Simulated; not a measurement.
## MgO: the effect of functional

Crystal: MgO.

```
Mg O
1.0
     2.89831    0.00000    0.00000
    -1.44916    2.51001    0.00000
     0.00000    0.00000    2.64346
Mg O
1 1
Direct
  0.00000 0.00000 0.00000
  0.33333 0.66667 0.50000
```

Measurements of this composition are mostly on another form, of space group No. 225.

The cell isn't the ideal one: volume scaled by 0.96.

Alike in all runs:

* Program: an electronic-structure code
* Task: single point
* Potentials or basis: all-electron LAPW, scalar-relativistic
* Basis error allowed: 0.001 eV/atom
* k mesh: 10 × 10 × 10
* Occupations: fermi-dirac, width 0.05 eV
* Spin: no spin polarisation

One run gave: gap on the mesh 4.12 eV; pressure 0.6 GPa. Which functional did it use?
A. r2SCAN
B. LDA
C. PBEsol

A.

| functional | cutoff | gap on the mesh (eV) | pressure (GPa) |
| --- | --- | --- | --- |
| LDA | 304 eV (chosen from the basis error) | 3.26 | -3.8 |
| PBEsol | 304 eV (chosen from the basis error) | 3.24 | 2.0 |
| r2SCAN | 305 eV (chosen from the basis error) | 4.12 | 0.6 |

A k mesh can miss the band edges.

Wall times with 2 atoms in the input: LDA single point, 7.9 s; PBEsol single point, 8 s; r2SCAN single point, 10 s. They ran on one thread of Intel Xeon Platinum 8488C (Sapphire Rapids). Each time covers all that its run computed. The hosts were shared with other jobs. The program was a development build.
